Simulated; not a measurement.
Crystal: ZrO2.

```
Zr O
1.0
     5.14870    0.00000    0.00000
     0.00000    5.20230    0.00000
    -0.84776    0.00000    5.25516
Zr O
4 8
Cartesian
  0.8210 2.3946 3.7259
  3.0560 4.9958 4.1568
  3.4799 2.8077 1.5293
  1.2449 0.2065 1.0983
  -0.3601 0.8766 4.4474
  4.2372 3.4777 3.4353
  4.6611 4.3257 0.8077
  0.0637 1.7246 1.8199
  1.4816 3.8710 5.1459
  2.3954 1.2699 2.7369
  2.8193 1.3313 0.1093
  1.9055 3.9324 2.5183
```

Base run:

| Quantity | Value |
| --- | --- |
| Program | unnamed code |
| Functional | PBE |
| Potentials or basis | built-in PAW |
| Cutoff | 420 eV (not typed: the program's choice for these potentials) |
| k mesh | 5 × 5 × 5 |
| Occupations | fermi-dirac, width 0.05 eV |
| Spin | no spin polarisation |

Its results: band gap on the k mesh 3.69 eV, indirect (least direct gap 3.75 eV); pressure 4.9 GPa; largest force 0.139 eV/Å.

Question: The run is repeated on the same cell with these changes: functional from PBE to revPBE. What comes out?

Answer: Band gap on the k mesh 3.73 eV, indirect (least direct gap 3.79 eV); pressure 8.1 GPa; largest force 0.148 eV/Å.

revPBE binds less tightly than PBE, so the same cell stands under more pressure.

Caveats: the PAW data sets come from PBE, with cores solved anew for the run's functional, which leaves a small shift of forces and pressure (some runs).

Wall-clock times with 12 atoms in the input: PBE band structure, 27 s; revPBE band structure, 31 s. They ran on 2 threads of Arm Neoverse V2. Launch command: `dft run input.yaml --threads 2 --pin off --max-ram 5120MiB --backend cpu --events-out ev --progress --plain --runs-dir out`. This isn't a like-for-like benchmark. The hosts were shared with other jobs. The program was a development build.
